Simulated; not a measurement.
The system is CaCl2.

```xyz
6
Lattice="6.4052 0.0000 0.0000 0.0000 6.4052 0.0000 0.0000 0.0000 4.1843" Properties=species:S:1:pos:R:3 pbc="T T T"
Ca    0.0000    0.0000    0.0000
Ca    3.2026    3.2026    2.0922
Cl    1.2605    5.1447    2.0922
Cl    1.9421    1.9421    0.0000
Cl    5.1447    1.2605    2.0922
Cl    4.4631    4.4631    0.0000
```

The cell comes from a database or a generator and needn't be the stable form of this composition.

* Program: an electronic-structure code
* Task: relaxation of cell and atoms
* Functional: PBEsol
* Potentials or basis: built-in PAW
* Cutoff: 420 eV (not typed: the program's choice for these potentials)
* k mesh: 3 × 3 × 5
* Occupations: fermi-dirac, width 0.05 eV
* Spin: no spin polarisation

At the start: volume 28.61 Å³/atom.

**Question.** How do energy, volume and symmetry change on relaxing?

**Answer.** It ends after 4 steps and the volume is 27.73 Å³/atom (-3.1 %); space group P4_2/mnm (No. 136, to 0.05 Å).

Step by step:
```
step  energy change (eV)  largest force (eV/Å)  volume (Å³)
   1              0.0000                0.0535       171.67
   2             -0.0183                0.0224       166.12
   3             -0.0186                0.0048       166.41
   4             -0.0186                0.0048       166.41
```

Final structure:
```cif
data_structure
_symmetry_space_group_name_H-M 'P 1'
_symmetry_Int_Tables_number 1
_cell_length_a 6.3433
_cell_length_b 6.3433
_cell_length_c 4.1357
_cell_angle_alpha 90.000
_cell_angle_beta 90.000
_cell_angle_gamma 90.000
_cell_volume 166.41
loop_
_atom_site_label
_atom_site_type_symbol
_atom_site_fract_x
_atom_site_fract_y
_atom_site_fract_z
_atom_site_occupancy
Ca1 Ca 0.00000 0.00000 0.00000 1
Ca2 Ca 0.50000 0.50000 0.50000 1
Cl1 Cl 0.19663 0.80337 0.50000 1
Cl2 Cl 0.30337 0.30337 0.00000 1
Cl3 Cl 0.80337 0.19663 0.50000 1
Cl4 Cl 0.69663 0.69663 0.00000 1
```

Caveat: the plane-wave basis is chosen anew once the cell has moved, so the energies of steps on either side of that aren't comparable; the PAW data sets come from PBE, with cores solved anew for the run's functional, which leaves a small shift of forces and pressure.

Cost: the PBEsol cell relaxation behind this (6 atoms in its input) took 8.2 s of wall time on 2 threads of Arm Neoverse V2, with a peak memory of 0.41 GiB. Command: `dft run input.yaml --threads 2 --pin off --max-ram 5632MiB --backend cpu --events-out ev --progress --plain --runs-dir out`. The host was shared, so the time is rough. The program was a development build.
